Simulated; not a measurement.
## One structure, 3 elements: MoS2, MoSe2, Te2Mo

Plane-wave DFT with scalar-relativistic PAW potentials, cutoff 420 eV, Γ-centred meshes chosen by cell and gap, Gaussian smearing with energies taken to zero width. Every cell was relaxed (cell and atoms) in a run of its own, within the symmetry of its start. Functional: LDA.

All members share space group P-6m2 and the same sites; only the element on one set of sites changes (S, Se, Te). Members needn't be the stable form of their composition. Energies over the elements, where given, are against the elements' standard states in the same functional (H₂, N₂, O₂ and halogens uncorrected, Hg as a solid). The first member:

Space group P-6m2 (No. 187). a = 3.120 Å, b = 3.120 Å, c = 15.615 Å, α = 90.00°, β = 90.00°, γ = 120.00°
```tsv
atom	site	symmetry	x	y	z
S	2h	3m.	0.3333	0.6667	0.9006
Mo	1a	-6m2	0.0000	0.0000	0.0000
```

| compound | V (Å³/atom) | a (Å) | c (Å) | gap on mesh (eV) | energy over elements (eV/atom) |
| --- | --- | --- | --- | --- | --- |
| MoS2 | 43.87 | 3.120 | 15.615 | 1.86 | -0.977 |
| Te2Mo | 60.78 | 3.467 | 17.520 | 1.24 | -0.238 |

Task: Predict the member with Se.

Result: V (Å³/atom) 50.04, a (Å) 3.244, c (Å) 16.469, gap on mesh (eV) 1.64, energy over elements (eV/atom) -0.686. Interpolating linearly in period between S and Te would give 52.32 Å³/atom (4.6 % too large) and a gap of 1.55 eV, with -0.607 eV/atom over the elements. Over the whole series the volume grows at each step down the group; the gap narrows; binding against the elements weakens. The p levels of the anion rise down the group and lift the valence band, the usual cause of such narrowing. Less electronegative, larger anions gain less from charge transfer and lattice energy, in line with the weaker binding.

Spin-orbit coupling is left out, which matters for the bands of heavy elements. Each cell of MoS2, MoSe2, Te2Mo holds layers, and where no dispersion correction was added their binding is poorly described.

Run times: 7 timed runs behind this needed 4.9 s to 3.6 min of wall time each (median 11 s), on 1 to 8 threads of Arm Neoverse V2 or Intel Xeon at 2.5 GHz (Skylake/Cascade Lake), where recorded. Launch command of the longest: `dft run input.yaml --threads 1 --pin off --max-ram 2560MiB --backend cpu --events-out ev --progress --plain --runs-dir out`. Some hosts were shared, so the times are rough. The program was a development build.
